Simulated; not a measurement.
YSb: the effect of functional

Crystal: YSb.

```
CELL_PARAMETERS angstrom
0.00000 3.09500 3.09500
3.09500 0.00000 3.09500
3.09500 3.09500 0.00000
ATOMIC_POSITIONS crystal
Sb 0.00000 0.00000 0.00000
Y 0.50000 0.50000 0.50000
```

Alike in all runs:

* Program: an electronic-structure code
* Task: band structure
* Potentials or basis: all-electron LAPW, scalar-relativistic
* Basis error allowed: 0.001 eV/atom
* k mesh: 8 × 8 × 8
* Occupations: fermi-dirac, width 0.05 eV
* Spin: no spin polarisation

```csv
functional,cutoff,pressure (GPa)
PBEsol,182 eV (chosen from the basis error),?
LDA,182 eV (chosen from the basis error),-3.9
r2SCAN,183 eV (chosen from the basis error),0.6
```

**Question.** What does the run with functional PBEsol give?

**Answer.** Pressure -2.1 GPa.

Time and hardware: 3 timed runs behind this took 9.2 to 19 s of wall time each, on one thread of AMD EPYC 7R43 (Zen 3) or Intel Xeon Platinum 8488C (Sapphire Rapids). Shared hosts; development build.
